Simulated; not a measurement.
**Defect calculation, host AlN**

Theory: DFT PBE, scalar-relativistic, plane waves, PAW. (420 eV cutoff, 2×2×2 k-mesh, Gaussian smearing of 0.01 eV, collinear spin)

Host crystal, relaxed:

```xyz
4
Lattice="3.1302 0.0000 0.0000 -1.5651 2.7108 0.0000 0.0000 0.0000 5.0180" Properties=species:S:1:pos:R:3 pbc="T T T"
Al    1.5651    0.9036    2.5052
Al    0.0000    1.8072    5.0142
N     1.5651    0.9036    4.4197
N     0.0000    1.8072    1.9107
```

Supercell of 16 atoms, rows in host cell vectors: 0 0 1; 2 0 0; 0 2 0. Atoms relax at the host's cell from a start displaced at random by 0.06 Å near the defect, so other minima may exist. The cell is small, so energies carry finite-size errors of tenths of an eV. The host's Kohn–Sham gap is 4.03 eV. Atoms are taken from and returned to the elements' standard states. Charged cells are corrected for image charges with the computed static dielectric tensor (mean 8.8) and aligned with the host's potential at far atoms (alignment terms reach 0.43 eV; the program doubts the alignment in some charges, where it is up to 0.43 eV). No band-filling term is added, and the Fermi level counts from the host's valence band top.

The defect is a foreign atom on an Al site at (0.667, 0.333, 0.499) of the host cell.

```tsv
charge	E_f at the valence band top (eV)	over the neutral state (eV)	moment (μB)	largest move (Å)	atoms near the site
0	3.88	0.00	5.00	0.06	3 N at 1.96 Å, 1 N at 1.97 Å
-1	6.85	2.96	4.00	0.15	3 N at 2.01 Å, 1 N at 2.03 Å
```

Among the charges computed the stable one is 0 at the valence band top, changing to -1 at 2.96 eV. In charge -1 the cell has partly filled bands: a level of the defect may be part filled, the carrier may sit in the host's bands, or levels may cross between the k points, so transitions that involve it are doubtful.

(1) Which element is it? Judge by the nearest distance in charge 0 and covalent radii.
A. S
B. Tl
C. Zr
D. Fe
E. B

Results:

(1) D. The nearest neighbour is N at 1.96 Å, and the summed covalent radii with N are 1.55 Å for B, 2.03 Å for Fe, 1.76 Å for S, 2.16 Å for Tl, 2.46 Å for Zr, so Fe fits best. Bonds can miss such sums by a tenth of an ångström or more.

Cost: 3 runs of about 2.7 core-minutes in all, on Intel Xeon Processor @ 2.70GHz (shared hosts).